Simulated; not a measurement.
Level of theory: DFT PBE, scalar-relativistic, plane waves, PAW. Settings: cutoff 420 eV, Γ-centred meshes spaced at most about 0.3 Å⁻¹ (2π included), Gaussian smearing. No spin polarisation.

Each guess is relaxed in cell and atoms at zero pressure, on a coarse mesh first where it starts far from rest and then on a converged one. The steps can't lower the symmetry of the start, but it can rise. Energies are static (0 K, no zero-point motion).

Two unrelaxed guesses for Si₃N₄:

A.

```xyz
7
Lattice="4.1414 0.0000 0.0000 0.0000 4.1414 0.0000 0.0000 0.0000 4.1414" Properties=species:S:1:pos:R:3 pbc="T T T"
Si    0.0000    0.0000    2.0707
Si    0.0000    2.0707    0.0000
Si    2.0707    0.0000    0.0000
N     1.0354    1.0354    1.0354
N     1.0354    3.1061    3.1061
N     3.1061    1.0354    3.1061
N     3.1061    3.1061    1.0354
```

B.

```xyz
7
Lattice="3.2542 -4.4671 0.0000 3.2542 4.4671 0.0000 0.0000 0.0000 3.1181" Properties=species:S:1:pos:R:3 pbc="T T T"
Si    1.6271   -2.2335    1.5590
Si    1.6271    2.2335    1.5590
Si    0.0000    0.0000    0.0000
N     5.1659    0.0000    1.5590
N     1.3426    0.0000    1.5590
N     3.2542    2.4326    0.0000
N     3.2542   -2.4326    0.0000
```

Problem. Do they relax into the same structure? If not, which is lower?

Solution. No. A ends lower, by 0.37 eV/atom. A: P-43m at 10.1 Å³/atom → P-43m at 10.1 Å³/atom; B: Cmmm at 13.0 Å³/atom → Cmmm at 8.4 Å³/atom. Counting N atoms around Si (those within 1.25 times the shortest such distance or 1.15 times the sum of covalent radii, 1.27 where that leaves under three), the end of A has Si 4 and the end of B has Si 6. End of A. Conventional cell: a = 4.131 Å. Si has 4 N at 1.77 Å; N has 3 Si at 1.77 Å. End of B. Conventional cell: a = 5.715 Å, b = 7.359 Å, c = 2.793 Å. Si on a site of symmetry 2/m has 2 N at 1.85 Å and 4 N at 2.00 Å; around Si on a site of symmetry mmm lie 6 N at 1.80–1.88 Å; N on a site of symmetry 2mm is surrounded by 4 Si at 1.85–1.88 Å; 1 more site not described.

Ends held by symmetry can be saddle points. Neither end is the lowest form computed: that has space group P6_3/m (No. 176), is reached from a measured cell (COD) and lies 243 meV/atom below the better end. Some structure types and database cells were kept out of the candidates from the start, so a known form may be missing.
